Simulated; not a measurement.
The system is CaNi2.

```
Ni Ca
1.0
     0.00000    3.56266    3.56266
     3.56266    0.00000    3.56266
     3.56266    3.56266    0.00000
Ni Ca
4 2
Direct
  0.12500 0.12500 0.62500
  0.12500 0.62500 0.12500
  0.62500 0.12500 0.12500
  0.12500 0.12500 0.12500
  0.75000 0.75000 0.75000
  0.50000 0.50000 0.50000
```

The cell is a database's computed one.

```yaml
Program: an electronic-structure code
Task: relaxation of cell and atoms
Functional: PBEsol
Potentials_or_basis: built-in PAW
Cutoff: "420 eV (not typed: the program's choice for these potentials)"
k_mesh: 7 × 7 × 7
Occupations: fermi-dirac, width 0.05 eV
Spin: collinear spin, ferromagnetic start
Starting_moments: "[1.0, 1.0, 1.0, 1.0, 0.0, 0.0] μB"
```

At the start: volume 15.07 Å³/atom.

Question: Where does the relaxation end?

Answer: It ends after 4 steps and the volume is 14.70 Å³/atom (-2.5 %); space group Fd-3m (No. 227, to 0.05 Å); moment 0.00 μB per cell.

The path:
```tsv
step	energy change (eV)	largest force (eV/Å)	volume (Å³)
1	0.0000	0.0000	90.44
2	-0.0175	0.0000	88.53
3	-0.0180	0.0000	88.19
4	-0.0177	0.0000	88.19
```

Final structure:
```xyz
6
Lattice="0.0000 3.5329 3.5329 3.5329 0.0000 3.5329 3.5329 3.5329 0.0000" Properties=species:S:1:pos:R:3 pbc="T T T"
Ni    2.6497    2.6497    0.8832
Ni    2.6497    0.8832    2.6497
Ni    0.8832    2.6497    2.6497
Ni    0.8832    0.8832    0.8832
Ca    5.2994    5.2994    5.2994
Ca    3.5329    3.5329    3.5329
```

Caveat: the plane-wave basis is chosen anew once the cell has moved, so the energies of steps on either side of that aren't comparable; the PAW data sets come from PBE, with cores solved anew for the run's functional, which leaves a small shift of forces and pressure; the starting moments weren't kept.

Run time: the PBEsol cell relaxation behind this (6 atoms in its input) needed 77 s of wall time on 2 threads of Arm Neoverse N1, with a peak memory of 0.5 GiB. Launch command: `dft run input.yaml --threads 2 --pin off --max-ram 5632MiB --backend cpu --events-out ev --progress --plain --runs-dir out`. The host was shared, and the program was a development build.
